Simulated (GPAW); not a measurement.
HfPbO3: band structure with PBEsol+U

Crystal: HfPbO3.

```
Pb Hf O
1.0
     4.15548    0.00000    0.00000
     0.00000    4.15548    0.00000
     0.00000    0.00000    4.15548
Pb Hf O
1 1 3
Cartesian
  0.0000 0.0000 0.0000
  2.0777 2.0777 2.0777
  2.0777 2.0777 0.0000
  2.0777 0.0000 2.0777
  0.0000 2.0777 2.0777
```

The cell comes from a database or a generator and needn't be the stable form of this composition.

| Quantity | Value |
| --- | --- |
| Program | GPAW 26.7.0 |
| Task | band structure |
| Functional | PBEsol |
| Potentials or basis | PAW data sets generated in the run's folder for this functional |
| Cutoff | 800 eV |
| Basis | pw |
| k mesh | 7 × 7 × 7 |
| Occupations | fermi-dirac, width 0.05 eV |
| Spin | no spin polarisation |
| Hubbard terms | Hf d U = 1 eV |
| Maxiter | 150 |
| Band path | GXMGRX,MR |
| Band points | 100 |

* Pressure: -2.9 GPa
* Band gap on the k mesh: 2.59 eV, indirect (least direct gap 2.71 eV)
* Band gap along the path: 2.29 eV, indirect (least direct gap 2.33 eV)

Levels at the corners of the path, in eV from the valence-band top:
```
point  band 18  band 19  band 20  band 21  band 22  band 23  band 24  band 25  band 26  band 27
    Γ    -0.99    -0.99    -0.50    -0.50    -0.50     4.37     4.37     4.37     6.39     6.39
    X    -1.77    -1.24    -0.51    -0.51    -0.04     2.29     4.43     5.16     5.16     7.34
    M    -2.02    -2.02    -1.52    -1.09     0.00     4.26     4.39     4.39     6.67     6.67
    Γ    -0.99    -0.99    -0.50    -0.50    -0.50     4.37     4.37     4.37     6.39     6.39
    R    -3.81    -3.81    -0.02    -0.02    -0.02     5.68     5.68     5.68     8.18     8.18
    X    -1.77    -1.24    -0.51    -0.51    -0.04     2.29     4.43     5.16     5.16     7.34
    M    -2.02    -2.02    -1.52    -1.09     0.00     4.26     4.39     4.39     6.67     6.67
    R    -3.81    -3.81    -0.02    -0.02    -0.02     5.68     5.68     5.68     8.18     8.18
```

It took 3.7 min on 1 thread of Arm Neoverse V2 (shared host), peak memory 0.72 GiB.

Caveat: spin-orbit coupling is left out, which as a rule narrows the gap of such compounds by several tenths of an eV; the mesh misses the band edges, which the band path finds closer together.
